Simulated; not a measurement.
A 14-atom cell of YO3H3 (P6_3/m) from a materials database, relaxed with r2SCAN. Space group P6_3/m (No. 176), hexagonal; a = 6.280 Å, c = 3.531 Å in the conventional setting, 8.61 Å³ an atom. Y is surrounded by 9 O at 2.41–2.45 Å; H is surrounded by 1 O at 0.96 Å; O is surrounded by 1 H at 0.96 Å and 3 Y at 2.41–2.45 Å.

The questions ask for values computed with a plane-wave code on this geometry. No spin polarisation and no zero-point or thermal motion.

**Question.** Is there a gap with PBE, and of what kind?

**Answer.** The PBE gap is direct at Γ: 3.85 eV.

**Question.** How does the gap change from PBE to r2SCAN (6×6×8)?

**Answer.** r2SCAN gives a direct gap of 4.41 eV at Γ. The gap differs by +0.56 eV from PBE's.

**Question.** What does HSE06 give for the gap (6×6×4 mesh)?

**Answer.** The HSE06 gap is direct at Γ: 5.56 eV. The gap differs by +1.71 eV from PBE's.

**Question.** How does the gap change from PBE to PBE0 (6×6×4)?

**Answer.** PBE0 gives a direct gap of 6.30 eV at Γ. The gap differs by +2.45 eV from PBE's.

**Question.** How strongly does the crystal screen a field with clamped ions (r2SCAN)?

**Answer.** The clamped-ion dielectric constant comes out as 3.06 along x and y, 3.26 along z. Born charges, averaged over directions: Y +3.58, H +0.37, O -1.56 e. The program notes that the ground state's band table doesn't vouch for all the bands that the response reads.

The meshes of the hybrids are coarse, so their gaps aren't converged to the digits shown.

Time and hardware: 7 timed runs behind this (inputs of 14 atoms) took 22 s to 3.9 min of wall time each (median 46 s), on one NVIDIA H100 GPU, with 2 threads of AMD EPYC 7R13 (Zen 3). Of these: r2SCAN single point, 22 s; PBE band structure, 30 s; r2SCAN relaxation, 44 s; PBE relaxation, 46 s; PBE0 single point, 1.8 min; HSE06 single point, 2 min. The times give a sense of scale, and aren't a controlled comparison. The hosts were shared, so the times are rough. The program was a development build.
